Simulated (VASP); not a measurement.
# Molecular dynamics at constant energy: no time step given

POTIM is the time step of molecular dynamics, and has no default there.

Each of these inputs has this fault, where another one for the same material works.

| Material | Functional | What happens |
|---|---|---|
| AgCl, Fm-3m (no. 225) | PBE | stops |
| SnO₂, P4_2/mnm (no. 136) | PBE | stops |
| NaCl, Fm-3m (no. 225) | PBE | stops |
| CaO, Fm-3m (no. 225) | LDA | stops |
| Al₂Pt, Fm-3m (no. 225) | LDA | stops |
| Sn, Fd-3m (no. 227) | LDA | stops |
| KCl, Fm-3m (no. 225) | LDA | stops |
| AgBr, Fm-3m (no. 225) | LDA | stops |

VASP's message: «Fatal error! IBRION=0, but no entry for POTIM on file INCAR. MUST be specified!».

The input for AgCl that works:

INCAR:
```
SYSTEM = AgCl
ALGO     = Normal         ! electronic algorithm
ANDERSEN_PROB= 0.0          
EDIFF    = 1E-5           ! SCF threshold, eV
ENCUT    = 260            ! plane-wave cutoff, eV
GGA      = PE             ! functional
IBRION   = 0              ! ionic algorithm
ISIF     = 2              ! what is computed and relaxed
ISMEAR   = 0              ! smearing method
ISYM     = 0            
KPAR     = 4            
LASPH    = .True.         ! aspherical terms in the spheres
LCHARG   = .False.        ! write CHGCAR
LREAL    = .False.        ! projectors in reciprocal space
LWAVE    = .False.        ! write WAVECAR
MDALGO   = 1            
NELM     = 60             ! most SCF steps
NELMIN   = 4            
NSW      = 40             ! ionic steps
POTIM    = 2.0            ! step
PREC     = Accurate       ! precision mode
RANDOM_SEED= 929658 0 0   
SIGMA    = 0.05           ! smearing width, eV
TEBEG    = 1000          
```

KPOINTS:
```
k-points
0
Monkhorst-Pack
  2 2 2
```

POSCAR:
```
AgCl
1.0
    5.4700000000      0.0000000000      0.0000000000
    0.0000000000      5.4700000000      0.0000000000
    0.0000000000      0.0000000000      5.4700000000
Ag Cl
4 4
Direct
    0.0000000000      0.0000000000      0.0000000000
    0.0000000000      0.5000000000      0.5000000000
    0.5000000000      0.0000000000      0.5000000000
    0.5000000000      0.5000000000      0.0000000000
    0.5000000000      0.0000000000      0.0000000000
    0.5000000000      0.5000000000      0.5000000000
    0.0000000000      0.0000000000      0.5000000000
    0.0000000000      0.5000000000      0.0000000000
```

Commands:
```
cat potpaw_PBE.64/Ag/POTCAR potpaw_PBE.64/Cl/POTCAR > POTCAR
mpirun -np 4 vasp_std > vasp.out
```

Changes against the working input:
```
- POTIM = 2.0
```
